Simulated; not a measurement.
Set up this calculation, as the native input.

* Task: single point
* Functional: PBE
* Potentials or basis: built-in PAW
* Cutoff: 420 eV (not typed: the program's choice for these potentials)
* k mesh: 11 × 11 × 11
* Occupations: fermi-dirac, width 0.05 eV
* Spin: collinear spin, ferromagnetic start
* Starting moments: [0.0, 3.0, 0.0, 0.0] μB

The system is CrWN2.

```
W Cr N
1.0
     1.42846    0.82472    5.32955
    -1.42846    0.82472    5.32955
     0.00000   -1.64944    5.32955
W Cr N
1 1 2
Direct
  0.00161 0.00161 0.00161
  0.16791 0.16791 0.16791
  0.75263 0.75263 0.75263
  0.58305 0.58305 0.58305
```

The cell comes from a database or a generator and needn't be the stable form of this composition.

These files were run (other wordings do the same):

input.yaml

```yaml
crystal:
  lattice:
    - [1.4284568561, 0.8247199504, 5.3295469576]
    - [-1.4284568561, 0.8247199504, 5.3295469576]
    - [0.0, -1.6494399008, 5.3295469576]
  atoms:
    - { symbol: W, position: [0.001612, 0.001612, 0.001612] }
    - { symbol: Cr, position: [0.167906, 0.167906, 0.167906], spin: 3.0 }
    - { symbol: "N", position: [0.752632, 0.752632, 0.752632] }
    - { symbol: "N", position: [0.583049, 0.583049, 0.583049] }
hamiltonian:
  xc: pbe
  pseudopotentials: { kind: paw }
magnetization:
  spin_polarized: true
kpoints:
  mp_grid: { grid: [11, 11, 11] }
scf:
  occupations: { method: fermi_dirac, width: 0.05 }
output:
  forces: true
  stress: true
  eigenvalues: true
  write_density: true
  write_potential: true
  elf: true
  volumetric_format: npy
```

Potentials or basis: built-in PAW.

Launch:

```sh
$ dft run input.yaml --threads 2 --pin off --max-ram 5632MiB --backend cpu --events-out ev --progress --plain --runs-dir out
```

It gave:

The pressure is 3.1 GPa and the largest force is 0.290 eV/Å. The band gap on the k mesh is none (metal or under the smearing width) and the net moment is 1.81 μB per cell. The absolute moment is 1.88 μB per cell and the site moments are W +0.03; Cr +1.53; N -0.00, +0.01 μB.

Caveat: the pressure holds a Pulay correction of +0.6 GPa for the finite cutoff; a cell with one magnetic atom can't hold antiferromagnetic order, which such compounds often take.

Run time: 37 s on 2 threads of Arm Neoverse V1 (shared host), peak memory 0.55 GiB.
